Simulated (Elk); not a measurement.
## Sb: equation of state with LDA

Sb:

```
CELL_PARAMETERS angstrom
2.15420 1.24373 3.75800
-2.15420 1.24373 3.75800
0.00000 -2.48746 3.75800
ATOMIC_POSITIONS crystal
Sb 0.76651 0.76651 0.76651
Sb 0.23349 0.23349 0.23349
```

```yaml
Program: Elk 11.2.3 (patched build)
Task: equation of state
Functional: LDA
Potentials_or_basis: APW+lo converged
rgkmax: 10
k_mesh: 8 × 8 × 8
Occupations: fermi-dirac, width 0.05 eV
Spin: no spin polarisation
Muffin-tin_radii: Sb 2.58 bohr
gmaxvr: 20
lmaxapw: 10
lmaxo: 10
nrmtscf: 1.5
nxlo: 2
lorbcnd: yes
nempty: 8
epspot: 1e-06
epsengy: 1e-05
maxscl: 120
tforce: yes
```

```yaml
Equilibrium_volume: 29.61 Å³/atom
Bulk_modulus_at_fixed_shape_and_positions: 60 GPa
Pressure_derivative_of_the_bulk_modulus: 4.5
```

Energy against volume, from the lowest point:
```
volume (Å³/atom)  energy (meV/atom)
          28.393              10.16
          28.998               2.47
          29.602               0.00
          30.206               2.20
          30.810               8.53
          31.414              18.58
          32.018              31.98
```

All runs of the series together: 17 min on 2 threads of AMD EPYC (Zen 3), with other jobs on the host.

Caveat: the cell was scaled at fixed shape and fractional positions, which overstates the stiffness of a crystal with free parameters, most of all of layers and chains. Spin-orbit coupling is left out, which matters for the levels of Sb.
